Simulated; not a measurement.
The calculation used DFT PBE, scalar-relativistic, plane waves, PAW.

Structure of BaMoO₃:

```
Ba Mo O
1.0
     4.05967    0.00000    0.00000
     0.00000    4.05967    0.00000
     0.00000    0.00000    4.05967
Ba Mo O
1 1 3
Direct
  0.50000 0.50000 0.50000
  0.00000 0.00000 0.00000
  0.00000 0.50000 0.00000
  0.00000 0.00000 0.50000
  0.50000 0.00000 0.00000
```

Settings: cutoff 420 eV, Γ-centred mesh 10×10×10 on the computed 5-atom cell, Gaussian smearing of 0.10 eV; no spin polarisation.

Levels along Γ–X–M–Γ–R–X | R–M, in eV from the Fermi level, sorted by energy at each point. Points in fractions of the primitive reciprocal vectors: Γ (0.000 0.000 0.000), X (0.000 0.500 0.000), M (0.500 0.500 0.000), R (0.500 0.500 0.500).
```
point k (1/Å, with 2π) band 19  band 20  band 21  band 22  band 23  band 24  band 25
    Γ             0.000    -3.43    -3.43    -1.80    -1.80    -1.80     1.54     1.54
    -             0.111    -3.48    -3.48    -1.79    -1.64    -1.64     1.54     1.75
    -             0.221    -3.58    -3.58    -1.77    -1.24    -1.24     1.54     2.26
    -             0.332    -3.68    -3.68    -1.74    -0.73    -0.73     1.54     2.83
    -             0.442    -3.77    -3.77    -1.71    -0.23    -0.23     1.55     3.23
    -             0.553    -3.84    -3.84    -1.67     0.21     0.21     1.55     3.62
    -             0.663    -3.88    -3.88    -1.65     0.52     0.52     1.55     3.91
    X             0.774    -3.89    -3.89    -1.64     0.62     0.62     1.55     4.02
    -             0.884    -4.02    -3.98    -1.50     0.63     0.64     1.70     4.07
    -             0.995    -4.17    -4.16    -1.13     0.63     0.69     2.03     4.21
    -             1.105    -4.32    -3.79    -0.65     0.64     0.79     2.32     4.42
    -             1.216    -4.25    -3.52    -0.16     0.65     0.95     2.49     4.66
    -             1.327    -4.14    -3.33     0.27     0.66     1.14     2.56     4.89
    -             1.437    -4.05    -3.24     0.56     0.66     1.30     2.58     4.80
    M             1.548    -4.02    -3.21     0.66     0.66     1.37     2.58     4.75
    -             1.704    -4.04    -3.26     0.54     0.57     1.24     2.58     4.81
    -             1.860    -4.08    -3.41     0.20     0.31     0.87     2.53     4.53
    -             2.017    -4.13    -3.59    -0.28    -0.10     0.34     2.39     4.00
    -             2.173    -4.08    -3.72    -0.80    -0.61    -0.27     2.17     3.38
    -             2.329    -3.78    -3.71    -1.29    -1.15    -0.91     1.90     2.66
    -             2.486    -3.55    -3.53    -1.66    -1.60    -1.50     1.65     1.86
    Γ             2.642    -3.43    -3.43    -1.80    -1.80    -1.80     1.54     1.54
    -             2.834    -3.59    -3.59    -1.54    -1.48    -1.48     1.86     1.86
    -             3.025    -3.83    -3.83    -0.95    -0.84    -0.84     2.67     2.67
    -             3.216    -3.92    -3.85    -0.21    -0.15    -0.15     3.68     3.68
    -             3.408    -3.82    -3.61     0.52     0.52     0.52     4.52     4.52
    -             3.599    -3.58    -3.38     1.10     1.10     1.10     4.40     4.40
    -             3.791    -3.29    -3.22     1.50     1.51     1.51     3.83     3.83
    R             3.982    -3.16    -3.16     1.66     1.66     1.66     3.57     3.57
    -             4.139    -3.24    -3.19     1.52     1.57     1.58     3.70     3.76
    -             4.295    -3.41    -3.30     1.15     1.36     1.37     4.04     4.24
    -             4.452    -3.61    -3.50     0.62     1.10     1.11     4.33     4.80
    -             4.608    -3.83    -3.81    -0.03     0.86     0.89     3.64     4.85
    -             4.764    -4.21    -4.13    -0.74     0.70     0.72     2.66     4.41
    -             4.920    -4.16    -4.04    -1.36     0.64     0.64     1.87     4.12
    X             5.077    -3.89    -3.89    -1.64     0.62     0.62     1.55     4.02
    R             5.077    -3.16    -3.16     1.66     1.66     1.66     3.57     3.57
    -             5.187    -3.22    -3.16     1.59     1.59     1.64     3.60     3.70
    -             5.298    -3.36    -3.17     1.42     1.42     1.60     3.67     4.07
    -             5.409    -3.56    -3.18     1.20     1.20     1.54     3.76     4.59
    -             5.519    -3.75    -3.19     0.99     0.99     1.48     3.71     4.88
    -             5.630    -3.90    -3.20     0.82     0.82     1.42     3.29     4.69
    -             5.740    -3.99    -3.21     0.70     0.70     1.38     2.80     4.72
    M             5.851    -4.02    -3.21     0.66     0.66     1.37     2.58     4.75
```

Spin-orbit coupling is left out, which matters for the bands of heavy elements. Spin polarisation was left out, and a magnetic state may lie lower.

Symmetry holds off the tilts and polar distortions that many cubic perovskites undergo.

Cost: 1 run of about 1.3 core-minutes, on Intel Xeon Platinum 8375C (Ice Lake) (shared hosts).